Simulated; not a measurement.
# ErAl2Ge2: single point with PBEsol

Crystal: ErAl2Ge2.

```
CELL_PARAMETERS angstrom
4.22224 0.00000 0.00000
-2.11112 3.65657 0.00000
0.00000 0.00000 6.56608
ATOMIC_POSITIONS crystal
Er 0.00000 0.00000 0.00000
Ge 0.33333 0.66667 0.25666
Ge 0.66667 0.33333 0.74334
Al 0.33333 0.66667 0.64592
Al 0.66667 0.33333 0.35408
```

The cell is a database's computed one.

- Program: an electronic-structure code
- Task: single point
- Functional: PBEsol
- Potentials or basis: built-in PAW
- Cutoff: 420 eV (not typed: the program's choice for these potentials)
- k mesh: 7 × 7 × 4
- Occupations: fermi-dirac, width 0.05 eV
- Spin: collinear spin, ferromagnetic start
- Starting moments: [4.5, 0.0, 0.0, 0.0, 0.0] μB

```yaml
Pressure: 0.6 GPa
Band_gap_on_the_k_mesh: none (metal or under the smearing width)
Net_moment: 2.42 μB per cell
Absolute_moment: 2.51 μB per cell
Site_moments: Er +2.45; Ge -0.00; Al -0.00 μB
```

Stress tensor (GPa, compression positive):
```
-0.02  0.00 -0.09
 0.00 -0.02 -0.05
-0.09 -0.05  1.90
```

Levels at points of the mesh, in eV from the Fermi level:
Spin up:
```tsv
k point	band 26	band 27	band 28	band 29	band 30	band 31	band 32	band 33
(0.00, 0.00, 0.00)	-1.94	-0.57	0.00	0.00	1.08	1.37	1.38	1.38
(0.00, 0.00, -0.50)	-1.52	-1.51	-1.34	-1.32	-0.20	0.95	0.95	1.18
```
Spin down:
```tsv
k point	band 22	band 23	band 24	band 25	band 26	band 27	band 28	band 29	band 30	band 31
(0.00, 0.00, 0.00)	-0.78	-0.68	-0.61	-0.31	-0.28	0.01	0.44	0.52	1.35	1.46
(0.00, 0.00, -0.50)	-1.48	-0.69	-0.68	-0.65	-0.56	-0.19	0.04	0.13	0.17	1.02
```

Run time: 4.6 min on 2 threads of Arm Neoverse V1 (shared host), peak memory 1.8 GiB.

Caveat: the magnetic or orbital state may not be the lowest; spin-orbit coupling is left out, which moves the levels of the heavy elements; without U or exact exchange the f levels are misplaced, which can close gaps and shift moments and volumes; the PAW data sets come from PBE, with cores solved anew for the run's functional, which leaves a small shift of forces and pressure. The state reached can hang on the start; a lower one may exist.
